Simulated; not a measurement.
A surface is cut from this relaxed crystal of Ta₂Si:

```cif
data_structure
_symmetry_space_group_name_H-M 'I4/mcm'
_symmetry_Int_Tables_number 140
_cell_length_a 6.1927
_cell_length_b 6.1927
_cell_length_c 5.0825
_cell_angle_alpha 90.000
_cell_angle_beta 90.000
_cell_angle_gamma 90.000
_cell_volume 194.91
loop_
_atom_site_label
_atom_site_type_symbol
_atom_site_symmetry_multiplicity
_atom_site_Wyckoff_symbol
_atom_site_fract_x
_atom_site_fract_y
_atom_site_fract_z
_atom_site_occupancy
Ta1 Ta 8 h 0.33668 0.16332 0.50000 1
Si1 Si 4 a 0.00000 0.00000 0.25000 1
```

Miller indices refer to the conventional cell of I4/mcm (No. 140), a = 6.193 Å, b = 6.193 Å, c = 5.083 Å, α = 90.00°, β = 90.00°, γ = 90.00°.

The (110) slab of 12 planes, 12.4 Å thick with 15 Å of vacuum as cut; outer planes Si (top) and Ta (bottom).

Method: DFT PBE, scalar-relativistic, plane waves, PAW. Cutoff 420 eV; k points 8×8×1 on the computed 18-atom cell (Γ-centred); Gaussian smearing, width 0.10 eV; no spin polarisation. A dipole correction removes the field between periodic images along c.

With the atoms at the bulk's places:

For the slab as cut, the surface energy (mean of both faces) is 3.40 J/m², the work function is 5.08 eV (top), 3.57 eV (bottom) and the dipole of the slab along +c, per cell is -0.19 e·Å.

(1) What changes when all atoms relax within this surface cell and its symmetry?

Spin-orbit coupling is left out, which matters for the bands of heavy elements.

## Answers

(1) The energy falls by 0.226 J/m² a face, and the largest move is 0.28 Å.

- Surface energy (mean of both faces): 3.18 J/m²
- Work function: 5.07 eV (top), 4.04 eV (bottom)
- Dipole of the slab along +c, per cell: -0.13 e·Å

| plane (bottom to top) | atoms | spacing to next, bulk (Å) | relaxed (Å) | change (%) |
| --- | --- | --- | --- | --- |
| 1 | Ta | 1.430 | 1.106 | -22.6 |
| 2 | Ta2 | 1.430 | 1.474 | +3.0 |
| 3 | Ta | 0.759 | 0.730 | -3.9 |
| 4 | Si2 | 0.759 | 0.799 | +5.2 |
| 5 | Ta | 1.430 | 1.405 | -1.7 |
| 6 | Ta2 | 1.430 | 1.428 | -0.2 |
| 7 | Ta | 0.759 | 0.769 | +1.3 |
| 8 | Si2 | 0.759 | 0.776 | +2.3 |
| 9 | Ta | 1.430 | 1.409 | -1.5 |
| 10 | Ta2 | 1.430 | 1.353 | -5.4 |
| 11 | Ta | 0.759 | 0.849 | +11.9 |
| 12 | Si2 |  |  |  |

Wall time of the runs, where recorded: PBE cell relaxation (6 atoms), 77 s on 2 threads of Arm Neoverse V1; PBE single point (2 runs, 6 to 18 atoms), 19 s to 4 min each on 2 threads of Intel Xeon at 2.5 GHz (Skylake/Cascade Lake); PBE relaxation (18 atoms), 16 min on 2 threads of Intel Xeon at 2.5 GHz (Skylake/Cascade Lake). Launch command: `dft run input.yaml --threads 2 --pin off --max-ram 5120MiB --backend cpu --events-out ev --progress --plain --runs-dir out`. The times give a sense of scale, and aren't a controlled comparison. The hosts were shared, so the times are rough. The program was a development build.
